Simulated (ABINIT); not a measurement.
# AlAs (P6_3mc) in ABINIT: single point with PBE

Aim: the single point of AlAs with PBE.

All numbers are computed with ABINIT 10.8.3 (patched build); they aren't measurements. Logs are shortened: lines on timing, memory, paths and dates and some standing lists are left out, and cuts for length are marked. The log counts tension as positive stress, the text compression.

**1. The cell of the first run**

The structure is hexagonal, space group P6_3mc (No. 186). Conventional cell: a = 4.106 Å, b = 4.106 Å, c = 6.749 Å, α = 90.00°, β = 90.00°, γ = 120.00°. Around As (site symmetry 3m) lie 4 Al at 2.52 to 2.53 Å. Al (site symmetry 3m) has 4 As at 2.52 to 2.53 Å as nearest neighbours.

Measurements of this composition are mostly on another form, of space group No. 216.

**2. Single point, PBE (cell stretched)**

Input file run.abi:

```
# Pseudopotentials
pp_dirpath "./"
pseudos "As.upf, Al.upf"

# Structure
acell 3*1.0
rprim
     7.7599685893     0.0000000000     0.0000000000
    -3.8799842947     6.7203299309     0.0000000000
     0.0000000000     0.0000000000    12.7532570567
ntypat 2
znucl 33 13
natom 4
typat 1 1 2 2
xcart
     2.0531992676     1.1854151496     5.9072807227
    -0.0000000002     2.3708302996     2.5329142231
     2.0531992676     1.1854151496     3.3789758842
    -0.0000000002     2.3708302996     0.0046093846 Angstrom
chkprim 0
chksymtnons 0
tolsym 1.0e-6

# Plane-wave basis
ecut 42.0

# k points
kptopt 1
ngkpt 6 6 3
nshiftk 1
shiftk 0.0 0.0 0.0

# Exchange and correlation
ixc 11

# Bands and occupations
nband 22
occopt 3
tsmear 0.05 eV

# SCF cycle
nstep 100
tolvrs 1.0e-10

# Output
iomode 3
prtwf 0
prtden 0
prteig 0
prtebands 0
prtvol 2
```

Potentials or basis: PseudoDojo NC SR PBE v0.4.1 standard.

The run is started by

```console
$ abinit run.abi > log 2>&1
```

run.abo:

```text
.Version 10.8.3 of ABINIT
 Symmetries : space group P6_3 m c (#186); Bravais hP (primitive hexag.)
================================================================================
 Values of the parameters that define the memory need of the present run
     intxc =       0    ionmov =       0      iscf =       7    lmnmax =       6
     lnmax =       6     mgfft =      80  mpssoang =       3    mqgrid =    3721
     natom =       4  nloc_mem =       1    nspden =       1   nspinor =       1
    nsppol =       1      nsym =      12    n1xccc =    2501    ntypat =       2
    occopt =       3   xclevel =       2
       mpw =        8666          nfft =      184320          nkpt =          14
================================================================================
================================================================================

--------------------------------------------------------------------------------
------------- Echo of variables that govern the present computation ------------
--------------------------------------------------------------------------------
 -outvars: echo values of preprocessed input variables --------
            acell      1.0000000000E+00  1.0000000000E+00  1.0000000000E+00 Bohr
              amu      7.49215900E+01  2.69815390E+01
          chkprim           0
      chksymtnons           0
             ecut      4.20000000E+01 Hartree
              ixc          11
         kptrlatt        6    0    0      0    6    0      0    0    3
          kptrlen      3.82597712E+01
            natom           4
            nband          22
            ngfft          48      48      80
             nkpt          14
            nstep         100
             nsym          12
           ntypat           2
           occopt           3
           prtden           0
        prtebands           0
           prteig           0
           prtvol           2
            prtwf           0
            rprim      7.7599685893E+00  0.0000000000E+00  0.0000000000E+00
                      -3.8799842947E+00  6.7203299309E+00  0.0000000000E+00
                       0.0000000000E+00  0.0000000000E+00  1.2753257057E+01
          spgroup         186
           tolsym      1.00000000E-06
           tolvrs      1.00000000E-10
           tsmear      1.83746611E-03 Hartree
            typat      1  1  2  2
           xangst      2.0531992667E+00  1.1854151501E+00  5.9072807204E+00
                       6.9688205488E-10  2.3708302991E+00  2.5329142231E+00
                       2.0531992667E+00  1.1854151501E+00  3.3789758819E+00
                       6.9688205488E-10  2.3708302991E+00  4.6093846000E-03
            xcart      3.8799842960E+00  2.2401099793E+00  1.1163142710E+01
                       1.3169162258E-09  4.4802199562E+00  4.7865141821E+00
                       3.8799842960E+00  2.2401099793E+00  6.3853390029E+00
                       1.3169162258E-09  4.4802199562E+00  8.7104745030E-03
             xred      6.6666666701E-01  3.3333333368E-01  8.7531700026E-01
                       3.3333333368E-01  6.6666666701E-01  3.7531700026E-01
                       6.6666666701E-01  3.3333333368E-01  5.0068299999E-01
                       3.3333333368E-01  6.6666666701E-01  6.8299999477E-04
            znucl       33.00000   13.00000

================================================================================

 chkinp: Checking input parameters for consistency.

================================================================================
== DATASET  1 ==================================================================

--- !DatasetInfo
iteration_state: {dtset: 1, }
dimensions: {natom: 4, nkpt: 14, mband: 22, nsppol: 1, nspinor: 1, nspden: 1, mpw: 8666, }
cutoff_energies: {ecut:  42.0, pawecutdg:  -1.0, }
electrons: {nelect:   3.60000000E+01, charge:   0.00000000E+00, occopt:   3.00000000E+00, tsmear:   1.83746611E-03, }
meta: {optdriver: 0, ionmov: 0, optcell: 0, iscf: 7, paral_kgb: 0, }
...

 Exchange-correlation functional for the present dataset will be:
  GGA: Perdew-Burke-Ernzerhof functional - ixc=11
  J.P.Perdew, K.Burke, M.Ernzerhof, PRL 77, 3865 (1996)

 Real(R)+Recip(G) space primitive vectors, cartesian coordinates (Bohr,Bohr^-1):
[... 149 lines left out ...]
  3.72E-19 5.21E-19 7.64E-18 7.50E-18 1.67E-17 1.66E-17 2.90E-17 2.44E-17
  1.91E-17 1.88E-17 1.33E-16 1.35E-16 2.12E-16 1.08E-07
 reduced coordinates (array xred) for    4 atoms
       0.666666667012      0.333333333675      0.875317000261
       0.333333333678      0.666666667008      0.375317000261
       0.666666667012      0.333333333675      0.500682999995
       0.333333333678      0.666666667008      0.000682999995
 rms dE/dt=  4.8679E-04; max dE/dt=  8.6589E-04; dE/dt below (all hartree)
    1      -0.000000000000     -0.000000000000     -0.000819781238
    2       0.000000000000      0.000000000000     -0.000819781238
    3       0.000000000000      0.000000000000      0.000865885513
    4       0.000000000000     -0.000000000000      0.000865885513

 cartesian coordinates (angstrom) at end:
    1      2.05319926670312     1.18541515013850     5.90728072040755
    2      0.00000000069688     2.37083029906150     2.53291422310000
    3      2.05319926670312     1.18541515013850     3.37897588190754
    4      0.00000000069688     2.37083029906150     0.00460938460000

 cartesian forces (hartree/bohr) at end:
    1      0.00000000000000     0.00000000000000     0.00006608769603
    2     -0.00000000000000    -0.00000000000000     0.00006608769603
    3     -0.00000000000000    -0.00000000000000    -0.00006608769603
    4     -0.00000000000000     0.00000000000000    -0.00006608769603
 frms,max,avg= 3.8155749E-05 6.6087696E-05   0.000E+00  0.000E+00 -1.808E-06 h/b

 cartesian forces (eV/Angstrom) at end:
    1      0.00000000000000     0.00000000000000     0.00339836596693
    2     -0.00000000000000    -0.00000000000000     0.00339836596693
    3     -0.00000000000000    -0.00000000000000    -0.00339836596693
    4     -0.00000000000000     0.00000000000000    -0.00339836596693
 frms,max,avg= 1.9620475E-03 3.3983660E-03   0.000E+00  0.000E+00 -9.295E-05 e/A
 length scales=  1.000000000000  1.000000000000  1.000000000000 bohr
              =  0.529177210544  0.529177210544  0.529177210544 angstroms
 Fermi (or HOMO) energy (hartree) =   0.13733   Average Vxc (hartree)=  -0.32893
 Eigenvalues (hartree) for nkpt=  14  k points:
 kpt#   1, nband= 22, wtk=  0.00926, kpt=  0.0000  0.0000  0.0000 (reduced coord)
  -1.15854   -1.15854   -1.15844   -1.15844   -1.15842   -1.15842   -1.15817   -1.15817
  -1.15816   -1.15816   -0.31284   -0.26755   -0.08467    0.07756    0.07756    0.10649
   0.11065    0.11065    0.16279    0.16733    0.25336    0.25337
      occupation numbers for kpt#   1
   2.00000    2.00000    2.00000    2.00000    2.00000    2.00000    2.00000    2.00000
   2.00000    2.00000    2.00000    2.00000    2.00000    2.00000    2.00000    2.00000
   2.00000    2.00000    0.00000    0.00000    0.00000    0.00000
 kpt#   2, nband= 22, wtk=  0.05556, kpt=  0.1667  0.0000  0.0000 (reduced coord)
  -1.15854   -1.15853   -1.15844   -1.15844   -1.15843   -1.15842   -1.15817   -1.15816
  -1.15816   -1.15815   -0.30496   -0.26220   -0.07840    0.02433    0.04829    0.06325
   0.09712    0.10220    0.20148    0.20845    0.25788    0.27442
      occupation numbers for kpt#   2
   2.00000    2.00000    2.00000    2.00000    2.00000    2.00000    2.00000    2.00000
   2.00000    2.00000    2.00000    2.00000    2.00000    2.00000    2.00000    2.00000
   2.00000    2.00000    0.00000    0.00000    0.00000    0.00000
 kpt#   3, nband= 22, wtk=  0.05556, kpt=  0.3333  0.0000  0.0000 (reduced coord)
[... 80 lines left out ...]
  -1.15852   -1.15852   -1.15844   -1.15843   -1.15842   -1.15841   -1.15816   -1.15816
  -1.15815   -1.15814   -0.26447   -0.25427   -0.07810   -0.06447    0.00895    0.03241
   0.03707    0.06778    0.19795    0.23337    0.25080    0.27132
      occupation numbers for kpt#  13
   2.00000    2.00000    2.00000    2.00000    2.00000    2.00000    2.00000    2.00000
   2.00000    2.00000    2.00000    2.00000    2.00000    2.00000    2.00000    2.00000
   2.00000    2.00000    0.00000    0.00000    0.00000    0.00000
 kpt#  14, nband= 22, wtk=  0.03704, kpt=  0.3333  0.3333  0.3333 (reduced coord)
  -1.15852   -1.15852   -1.15843   -1.15843   -1.15843   -1.15842   -1.15816   -1.15815
  -1.15815   -1.15815   -0.25386   -0.25386   -0.07392   -0.07392   -0.01564    0.00988
   0.05369    0.05369    0.22483    0.22483    0.23866    0.31901
      occupation numbers for kpt#  14
   2.00000    2.00000    2.00000    2.00000    2.00000    2.00000    2.00000    2.00000
   2.00000    2.00000    2.00000    2.00000    2.00000    2.00000    2.00000    2.00000
   2.00000    2.00000    0.00000    0.00000    0.00000    0.00000
 Total charge density [el/Bohr^3]
)     Maximum=    2.4069E+00  at reduced coord.    0.5833    0.2708    0.8500
)Next maximum=    2.4069E+00  at reduced coord.    0.2708    0.5833    0.3500
)     Minimum=    1.6049E-04  at reduced coord.    0.3333    0.6667    0.3750
)Next minimum=    1.6049E-04  at reduced coord.    0.6667    0.3333    0.8750
   Integrated=    3.6000E+01

--- !EnergyTerms
iteration_state     : {dtset: 1, }
comment             : Components of total free energy in Hartree
kinetic             :  1.53903519876569E+02
hartree             :  7.68356471564952E+01
xc                  : -4.96297401968329E+01
Ewald energy        : -1.04051602808271E+02
psp_core            :  3.57147619172904E+00
local_psp           : -1.93679182368919E+02
non_local_psp       : -1.03787707826753E+02
internal            : -2.16837589975982E+02
'-kT*entropy'       : -1.14369999076800E-09
total_energy        : -2.16837589977126E+02
total_energy_eV     : -5.90045141351523E+03
band_energy         : -2.40764030511186E+01
...

 Cartesian components of stress tensor (hartree/bohr^3)
  sigma(1 1)=  9.73608682E-05  sigma(3 2)=  0.00000000E+00
  sigma(2 2)=  9.73608682E-05  sigma(3 1)=  0.00000000E+00
  sigma(3 3)=  9.96287473E-05  sigma(2 1)=  4.06777865E-14

-Cartesian components of stress tensor (GPa)         [Pressure= -2.8867E+00 GPa]
- sigma(1 1)=  2.86445564E+00  sigma(3 2)=  0.00000000E+00
- sigma(2 2)=  2.86445564E+00  sigma(3 1)=  0.00000000E+00
- sigma(3 3)=  2.93117894E+00  sigma(2 1)=  1.19678180E-09

== END DATASET(S) ==============================================================
================================================================================

 -outvars: echo values of variables after computation  --------
            acell      1.0000000000E+00  1.0000000000E+00  1.0000000000E+00 Bohr
           etotal     -2.1683758998E+02
            fcart      6.9398353670E-29  1.0016789543E-28  6.6087696030E-05
                      -0.0000000000E+00 -2.0033579086E-29  6.6087696030E-05
                      -6.9398353670E-29 -1.8030221178E-28 -6.6087696030E-05
                      -0.0000000000E+00  1.0016789543E-28 -6.6087696030E-05
            rprim      7.7599685893E+00  0.0000000000E+00  0.0000000000E+00
                      -3.8799842947E+00  6.7203299309E+00  0.0000000000E+00
                       0.0000000000E+00  0.0000000000E+00  1.2753257057E+01
           strten      9.7360868231E-05  9.7360868236E-05  9.9628747253E-05
                       0.0000000000E+00  0.0000000000E+00  4.0677786452E-14
           xangst      2.0531992667E+00  1.1854151501E+00  5.9072807204E+00
                       6.9688205488E-10  2.3708302991E+00  2.5329142231E+00
                       2.0531992667E+00  1.1854151501E+00  3.3789758819E+00
                       6.9688205488E-10  2.3708302991E+00  4.6093846000E-03
             xred      6.6666666701E-01  3.3333333368E-01  8.7531700026E-01
                       3.3333333368E-01  6.6666666701E-01  3.7531700026E-01
                       6.6666666701E-01  3.3333333368E-01  5.0068299999E-01
                       3.3333333368E-01  6.6666666701E-01  6.8299999477E-04
 Calculation completed.
```

Run time: 2.9 min. Hardware: 1 thread of Intel Xeon at 2.70GHz, shared host; peak memory 0.15 GiB.

Results:

- Free energy: -5900.4514 eV
- Pressure: -2.9 GPa
- Largest force: 0.003 eV/Å
- Band gap on the k mesh: 1.42 eV, direct
- Valence electrons inside the program's atomic spheres: As 12.38; Al 0.84

Forces in eV/Å, atoms in the order of the input:
```
As   0.000  0.000  0.003
As   0.000  0.000  0.003
Al   0.000  0.000 -0.003
Al   0.000  0.000 -0.003
```

Levels at points of the mesh, in eV from the valence-band top:
| k point | band 16 | band 17 | band 18 | band 19 | band 20 | band 21 |
| --- | --- | --- | --- | --- | --- | --- |
| (0.00, 0.00, 0.00) | -0.11 | 0.00 | 0.00 | 1.42 | 1.54 | 3.88 |
| (0.50, 0.00, 0.00) | -2.07 | -1.87 | -0.85 | 1.79 | 2.85 | 3.72 |

Caveat: an odd mesh through Γ misses points on the zone boundary, where band edges often lie.
